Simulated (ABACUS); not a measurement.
# Mg2Ge (Fm-3m) in ABACUS: further runs

The runs below take Mg2Ge through single point, relaxation of cell and atoms, with RPBE.

Program: ABACUS 3.10.1. These are calculated values, not measurements. Logs are shortened: lines on timing, memory, paths and dates and some standing lists are left out, and cuts for length are marked.

## Step 1: The structure

It takes space group Fm-3m (No. 225, cubic). The conventional cell has a = 6.378 Å, b = 6.378 Å, c = 6.378 Å, α = 90.00°, β = 90.00°, γ = 90.00°. Ge (site symmetry m-3m) has 8 Mg at 2.76 Å as nearest neighbours. Mg (site symmetry -43m) is surrounded by 4 Ge at 2.76 Å.

## Step 2: Single point, RPBE

Contents of INPUT:

```
INPUT_PARAMETERS
suffix              Mg2Ge
calculation         scf
basis_type          pw
pseudo_dir          ./
symmetry            1
dft_functional      GGA_X_RPBE+GGA_C_PBE
ecutwfc             124
pseudo_rcut         10
nspin               1
nbands              32
ks_solver           dav
smearing_method     fd
smearing_sigma      0.00367493
scf_thr             1e-08
scf_nmax            100
mixing_type         broyden
mixing_beta         0.7
cal_force           1
cal_stress          1
out_chg             1
kpar                4
```

Contents of STRU:

```
ATOMIC_SPECIES
Ge 72.6300 Ge.upf
Mg 24.3050 Mg.upf

LATTICE_CONSTANT
1.8897261246

LATTICE_VECTORS
0.0000000000 3.1890000000 3.1890000000
3.1890000000 0.0000000000 3.1890000000
3.1890000000 3.1890000000 0.0000000000

ATOMIC_POSITIONS
Cartesian

Ge
0.0
1
0.0000000000 0.0000000000 0.0000000000 1 1 1

Mg
0.0
2
4.7835000000 4.7835000000 4.7835000000 1 1 1
1.5945000000 1.5945000000 1.5945000000 1 1 1
```

Contents of KPT:

```
K_POINTS
0
Gamma
6 6 6 0 0 0
```

Potentials or basis: PseudoDojo NC SR 0.5 PBE stringent, plane waves.

Started as:

```console
> OMP_NUM_THREADS=1 mpirun -np 4 abacus > log
```

running log:

```text
ABACUS v3.10.1

               Atomic-orbital Based Ab-initio Computation at UStc

 ------------------------------------------------------------------------------------

 READING GENERAL INFORMATION
                           global_out_dir = OUT.Mg2Ge/
                           global_in_card = INPUT
                               pseudo_dir = ./
[... 8 lines left out ...]

 READING ATOM TYPE 1
                               atom label = Ge
                      L=0, number of zeta = 1
                      L=1, number of zeta = 1
                      L=2, number of zeta = 1
             number of atom for this type = 1

 READING ATOM TYPE 2
                               atom label = Mg
                      L=0, number of zeta = 1
                      L=1, number of zeta = 1
                      L=2, number of zeta = 1
             number of atom for this type = 2

                        TOTAL ATOM NUMBER = 3
CARTESIAN COORDINATES ( UNIT =       1.889726124600 Bohr ).
    atom                   x                   y                   z     mag                  vx                  vy                  vz
tauc_Ge1            0.0000000000        0.0000000000        0.0000000000  0.0000        0.0000000000        0.0000000000        0.0000000000
tauc_Mg1            4.7835000000        4.7835000000        4.7835000000  0.0000        0.0000000000        0.0000000000        0.0000000000
tauc_Mg2            1.5945000000        1.5945000000        1.5945000000  0.0000        0.0000000000        0.0000000000        0.0000000000

                          Volume (Bohr^3) = 437.714
                             Volume (A^3) = 64.8624

 Lattice vectors: (Cartesian coordinate: in unit of a_0)
                   +0              +3.189              +3.189
               +3.189                  +0              +3.189
               +3.189              +3.189                  +0
 Reciprocal vectors: (Cartesian coordinate: in unit of 2 pi/a_0)
            -0.156789           +0.156789           +0.156789
            +0.156789           -0.156789           +0.156789
            +0.156789           +0.156789           -0.156789
 The esolver type has been set to : ksdft_pw

                PAO radial cut off (Bohr) = 10

 Read in pseudopotential file is Ge.upf
                     pseudopotential type = NC
          exchange-correlation functional = PBE
                 nonlocal core correction = 1
                        valence electrons = 22
                                     lmax = 2
                           number of zeta = 5
                     number of projectors = 6
                           L of projector = 0
                           L of projector = 0
                           L of projector = 1
                           L of projector = 1
                           L of projector = 2
                           L of projector = 2
 XC functional updated to : GGA_X_RPBE+GGA_C_PBE
          exchange-correlation functional = GGA_X_RPBE+GGA_C_PBE
                PAO radial cut off (Bohr) = 10

 Read in pseudopotential file is Mg.upf
                     pseudopotential type = NC
          exchange-correlation functional = PBE
                 nonlocal core correction = 0
                        valence electrons = 10
                                     lmax = 1
                           number of zeta = 3
                     number of projectors = 4
                           L of projector = 0
                           L of projector = 0
                           L of projector = 1
                           L of projector = 1
 XC functional updated to : GGA_X_RPBE+GGA_C_PBE
          exchange-correlation functional = GGA_X_RPBE+GGA_C_PBE
     initial pseudo atomic orbital number = 23

 SETUP THE ELECTRONS NUMBER
            electron number of element Ge = 22
      total electron number of element Ge = 22
            electron number of element Mg = 10
      total electron number of element Mg = 20
            AUTOSET number of electrons:  = 42
                           occupied bands = 21
                                   NBANDS = 32
                                   NLOCAL = 27

%%%%%%%%%%%%%%%%%%%%%%%%%%%%%%%%%%%%%%%%%%%%%%%%%%%%%%%%%%%%%%%%%%%%%%%%%%%%%%%%%%%%%%%%%%%%%%%%%%%%%%%%%%
 Warning: the number of valence electrons in pseudopotential > 4 for Ge: [Ar] 3d10 4s2 4p2
 Warning: the number of valence electrons in pseudopotential > 2 for Mg: [Ne] 3s2
 Pseudopotentials with additional electrons can yield (more) accurate outcomes, but may be less efficient.
 If you're confident that your chosen pseudopotential is appropriate, you can safely ignore this warning.
%%%%%%%%%%%%%%%%%%%%%%%%%%%%%%%%%%%%%%%%%%%%%%%%%%%%%%%%%%%%%%%%%%%%%%%%%%%%%%%%%%%%%%%%%%%%%%%%%%%%%%%%%%

 SETUP THE PLANE WAVE BASIS
 energy cutoff for charge/potential (unit:Ry) = 496
            fft grid for charge/potential = [ 64, 64, 64 ]
                        fft grid division = [ 1, 1, 1 ]
        big fft grid for charge/potential = [ 64, 64, 64 ]
                                     nbxx = 262144
                                     nrxx = 262144

 SETUP PLANE WAVES FOR CHARGE/POTENTIAL
[... 49 lines left out ...]
                                    nspin = 1
                   Input type of k points = Monkhorst-Pack(Gamma)
                                   nkstot = 216
                       right hand lattice = 1
(for reciprocal lattice: )
                             BRAVAIS TYPE = 2
                     BRAVAIS LATTICE NAME = 02. Cubic I (body-centered)
                                    ibrav = 2
                       right hand lattice = 1
(for k-lattice: )
                             BRAVAIS TYPE = 2
                     BRAVAIS LATTICE NAME = 02. Cubic I (body-centered)
                                    ibrav = 2
                       right hand lattice = 1
                        ROTATION MATRICES = 48
                               nkstot_ibz = 16
K-POINTS REDUCTION ACCORDING TO SYMMETRY
     IBZ    DIRECT_X    DIRECT_Y    DIRECT_Z  WEIGHT  ibz2bz
       1  0.00000000  0.00000000  0.00000000  0.0046       0
       2  0.16666667  0.16666667  0.16666667  0.0370       1
       3  0.33333333  0.33333333  0.33333333  0.0370       2
       4  0.50000000  0.50000000  0.50000000  0.0185       3
       5  0.16666667  0.16666667  0.00000000  0.0278       7
       6  0.33333333  0.33333333  0.16666667  0.1111       8
[... 8 lines left out ...]
      15  0.50000000  0.33333333 -0.33333333  0.1111      52
      16  0.50000000  0.33333333 -0.16666667  0.0556      58

                               nkstot now = 16
[... K-POINTS DIRECT COORDINATES: 16 rows ...]

           k-point number in this process = 4
       minimum distributed K point number = 4
[... stars of the k points ...]

[... K-POINTS CARTESIAN COORDINATES: 4 rows ...]

[... K-POINTS DIRECT COORDINATES: 4 rows ...]

 SETUP PLANE WAVES FOR WAVE FUNCTIONS
     energy cutoff for wavefunc (unit:Ry) = 124
              fft grid for wave functions = [ 64, 64, 64 ]
                    number of plane waves = 11575
                         number of sticks = 673

 PARALLEL PW FOR WAVE FUNCTIONS
     PROC   COLUMNS(POT)             PW
        1            673          11575
 --------------- sum -------------------
        1            673          11575

 SETUP NONLOCAL PSEUDOPOTENTIALS IN PLANE WAVE BASIS
 Ge non-local projectors:
 projector 1 L=0
 projector 2 L=0
 projector 3 L=1
 projector 4 L=1
 projector 5 L=2
 projector 6 L=2
 Mg non-local projectors:
 projector 1 L=0
 projector 2 L=0
 projector 3 L=1
 projector 4 L=1
      TOTAL NUMBER OF NONLOCAL PROJECTORS = 34

 Init Non-Local PseudoPotential table :
 Init Non-Local-Pseudopotential done.

                                     npwx = 10200

 Make real space PAO into reciprocal space.
       max mesh points in Pseudopotential = 1001
     dq(describe PAO in reciprocal space) = 0.01
                                    max q = 1341

 number of pseudo atomic orbitals for Ge is 5
WARNING: norm of atomic wavefunction # 5 of atomic type Ge is 0.999795, renormalized

 number of pseudo atomic orbitals for Mg is 3
WARNING: norm of atomic wavefunction # 3 of atomic type Mg is 0.9998, renormalized

 -------------------------------------------
 SELF-CONSISTENT
 -------------------------------------------
                                 init_chg = atomic

 PW ALGORITHM --------------- ION=   1  ELEC=   1--------------------------------

 Notice: Threshold on eigenvalues was too large.
 hsover_error=0.42 > DRHO=0.110927
 Origin diag ethr = 0.01
 New diag ethr = 0.000264112

 Density error is 0.111326073551
                          Error Threshold = 0.000264111806688
----------------------------------------------------------
     Energy           Rydberg                 eV
----------------------------------------------------------
 E_KohnSham     -797.2717134426      -10847.4381570421
 E_Harris       -794.1999805727      -10805.6450872780
 E_Fermi        0.5405333391         7.3543333703
----------------------------------------------------------
[... 75 lines left out ...]
 Density error is 3.24648516898e-10
                          Error Threshold = 2.70819607261e-11
----------------------------------------------------------
     Energy           Rydberg                 eV
----------------------------------------------------------
 E_KohnSham     -797.2892834753      -10847.6772096015
 E_KS(sigma->0) -797.2892331041      -10847.6765242654
 E_Harris       -797.2890239703      -10847.6736788552
 E_band         -129.0244371450      -1755.4675264154
 E_one_elec     -720.9166106004      -9808.5736870123
 E_Hartree      347.7462726286       4731.3307660106
 E_xc           -87.2893452568       -1187.6324701812
 E_Ewald        -336.8294995043      -4582.8004477463
 E_entropy(-TS) -0.0001007425        -0.0013706723
 E_descf        0.0000000000         0.0000000000
 E_exx          0.0000000000         0.0000000000
 E_Fermi        0.5656101599         7.6955210207
----------------------------------------------------------

 charge density convergence is achieved
 final etot is -10847.67721 eV
 EFERMI = 7.6955210207 eV

 STATE ENERGY(eV) AND OCCUPATIONS    NSPIN == 1
 1/4 kpoint (Cartesian) = 0.0000 0.0000 0.0000 (10177 pws)
       1       -155.205     0.00925926
       2       -102.353     0.00925926
       3       -102.353     0.00925926
       4       -102.353     0.00925926
       5       -68.5988     0.00925926
       6       -68.5959     0.00925926
[... 126 lines left out ...]
      31        17.7793        0.00000
      32        21.5432        0.00000

------------------------------------------------------------------------------------------
 TOTAL-FORCE (eV/Angstrom)
------------------------------------------------------------------------------------------
                       Ge1         0.0000000000         0.0000000000         0.0000000000
                       Mg1         0.0000000000         0.0000000000         0.0000000000
                       Mg2         0.0000000000         0.0000000000         0.0000000000
------------------------------------------------------------------------------------------

----------------------------------------------------------------
 TOTAL-STRESS (KBAR)
----------------------------------------------------------------
        26.9524503314        -0.0000000000         0.0000000000
        -0.0000000000        26.9524503314         0.0000000000
        -0.0000000000         0.0000000000        26.9524503314
----------------------------------------------------------------
 TOTAL-PRESSURE: 26.952450 KBAR

 --------------------------------------------
 !FINAL_ETOT_IS -10847.6772096015138231 eV
 --------------------------------------------
```

It took 20 s on 4 MPI ranks of AMD EPYC 9R14 (Zen 4), shared host; peak memory 0.8 GiB.

Results:

```yaml
Free_energy: -10847.6772 eV
Pressure: 2.7 GPa
Band_gap_on_the_k_mesh: 0.16 eV, indirect (least direct gap 1.17 eV)
```

Caveat: the potentials were made for another functional, which shifts forces and pressure.

## Step 3: Relaxation of cell and atoms, RPBE

INPUT, as its differences from that of step 2:

```diff
@@ -2,5 +2,6 @@
 suffix              Mg2Ge
-calculation         scf
+calculation         cell-relax
 basis_type          pw
 pseudo_dir          ./
+latname             fcc
 symmetry            1
@@ -10,3 +11,3 @@
 nspin               1
-nbands              32
+nbands              26
 ks_solver           dav
@@ -20,3 +21,7 @@
 cal_stress          1
-out_chg             1
+relax_nmax          60
+force_thr_ev        0.02
+relax_method        cg
+out_stru            1
+stress_thr          1
 kpar                4
```

Contents of STRU:

```
ATOMIC_SPECIES
Ge 72.6300 Ge.upf
Mg 24.3050 Mg.upf

LATTICE_CONSTANT
12.0526732229

ATOMIC_POSITIONS
Direct

Ge
0.0
1
0.0000000000 0.0000000000 0.0000000000 1 1 1

Mg
0.0
2
0.2500000000 0.2500000000 0.2500000000 1 1 1
0.7500000000 0.7500000000 0.7500000000 1 1 1
```

KPT is that of step 2.

Potentials or basis: PseudoDojo NC SR 0.5 PBE stringent, plane waves.

Started as:

```console
> OMP_NUM_THREADS=1 mpirun -np 4 abacus > log
```

Run time: 39 s. Hardware: 4 MPI ranks of AMD EPYC 9R14 (Zen 4), shared host; peak memory 0.8 GiB.

Results (log left out):

| Property | Result |
| --- | --- |
| Free energy | -10847.7044 eV |
| Relaxed volume | 22.74 Å³/atom |
| Relaxed cell | a = 4.586 Å, b = 4.586 Å, c = 4.586 Å, α = 60.00°, β = 60.00°, γ = 60.00° |
| Space group after relaxing (to 0.05 Å) | Fm-3m (No. 225) |
| Energy gained by relaxing | 9.1 meV/atom |
| Ionic steps | 3 |
| Pressure after relaxing | 0.0 GPa |
| Band gap on the k mesh | 0.20 eV, indirect (least direct gap 0.90 eV) |

Step by step:
| step | energy change (eV) | largest force (eV/Å) | pressure (GPa) | volume (Å³) |
| --- | --- | --- | --- | --- |
| 1 | 0.0000 | 0.0000 | 2.69 | 64.86 |
| 2 | -0.0271 | 0.0000 | -0.17 | 68.46 |
| 3 | -0.0272 | 0.0000 | 0.01 | 68.22 |

Final structure:
```cif
data_structure
_symmetry_space_group_name_H-M 'P 1'
_symmetry_Int_Tables_number 1
_cell_length_a 4.5864
_cell_length_b 4.5864
_cell_length_c 4.5864
_cell_angle_alpha 60.000
_cell_angle_beta 60.000
_cell_angle_gamma 60.000
_cell_volume 68.22
loop_
_atom_site_label
_atom_site_type_symbol
_atom_site_fract_x
_atom_site_fract_y
_atom_site_fract_z
_atom_site_occupancy
Ge1 Ge 0.00000 0.00000 0.00000 1
Mg1 Mg 0.25000 0.25000 0.25000 1
Mg2 Mg 0.75000 0.75000 0.75000 1
```

Levels at points of the mesh, in eV from the valence-band top:
| k point | band 18 | band 19 | band 20 | band 21 | band 22 | band 23 | band 24 | band 25 |
| --- | --- | --- | --- | --- | --- | --- | --- | --- |
| (0.00, 0.00, 0.00) | -9.51 | 0.00 | 0.00 | 0.00 | 0.90 | 2.72 | 2.72 | 2.72 |
| (0.50, 0.50, 0.50) | -8.34 | -4.69 | -0.72 | -0.72 | 0.90 | 2.71 | 2.71 | 4.78 |
| (0.50, 0.50, 0.00) | -7.91 | -4.39 | -1.95 | -1.95 | 0.20 | 0.52 | 7.69 | 7.69 |

Caveat: the potentials were made for another functional, which shifts forces and pressure. Zero-point motion and thermal expansion aren't in these numbers.
